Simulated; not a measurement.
Input and command of a calculation (plane waves; scalar-relativistic PAW potentials unless the input names others):

```yaml
crystal:
  lattice:
    - [-1.6522866625, 1.6522866625, -1.6522866625]
    - [-1.6522866625, -1.6522866625, 1.6522866625]
    - [0.0, 9.7911271651, 9.7911271651]
  atoms:
    - { symbol: Ta, position: [0.0, 0.0, 0.5906371372] }
    - { symbol: Ta, position: [0.5, 0.5, 0.0843767339] }
    - { symbol: Ta, position: [0.0, 0.0, 0.2531302016] }
    - { symbol: Ta, position: [0.5, 0.5, 0.4218836694] }
basis:
  ecutwfc: 500
kpoints:
  mp_grid: { grid: [22, 22, 7] }
hamiltonian:
  xc: b3-lyp
scf:
  occupations: { method: gaussian, width: 0.15 }
  max_iter: 80
output:
  forces: true
  eigenvalues: true
  stress: true
```

```bash
dft run input.yaml --threads 2 --pin off --max-ram 5120MiB --backend cpu --events-out ev --progress --plain --runs-dir out
```

Q: What is wrong with this input?

A: The program refuses it, because of an unknown functional (hamiltonian.xc: "r2scan" → "b3-lyp"; the functional meant is spelt b3lyp). With the sound run's settings it is accepted.

Abridged log:
```
Error: YAML parse error: error: line 16 column 7: hamiltonian.xc: unknown variant `b3-lyp`, expected one of `lda`, `lda-pw`, `pw92`, `pbe`, `pbesol`, `rpbe`, `revpbe`, `blyp`, `pbe0`, `revpbe0`, `b3lyp`, `b3lyp5`, `hse06`, `wpbeh`, `hiss`, `lc_wpbe`, `cam_b3lyp`, `hf`, `r2scan`, `r2scanh`, `r2scan0`, `r2scan50`
  --> <input>:16:7
   |
14 |   mp_grid: { grid: [22, 22, 7] }
15 | hamiltonian:
16 |   xc: b3-lyp
   |       ^ hamiltonian.xc: unknown variant `b3-lyp`, expected one of `lda`, `lda-pw`, `pw92`, `pbe`, `pbesol`, `rpbe`, `revpbe`, `blyp`, `pbe0`, `revpbe0`, `b3lyp`, `b3lyp5`, `hse06`, `wpbeh`, `hiss`, `lc_wpbe`, `cam_b3lyp`, `hf`, `r2scan`, `r2scanh`, `r2scan0`, `r2scan50`
17 | scf:
18 |   occupations: { method: gaussian, width: 0.15 }
   |
```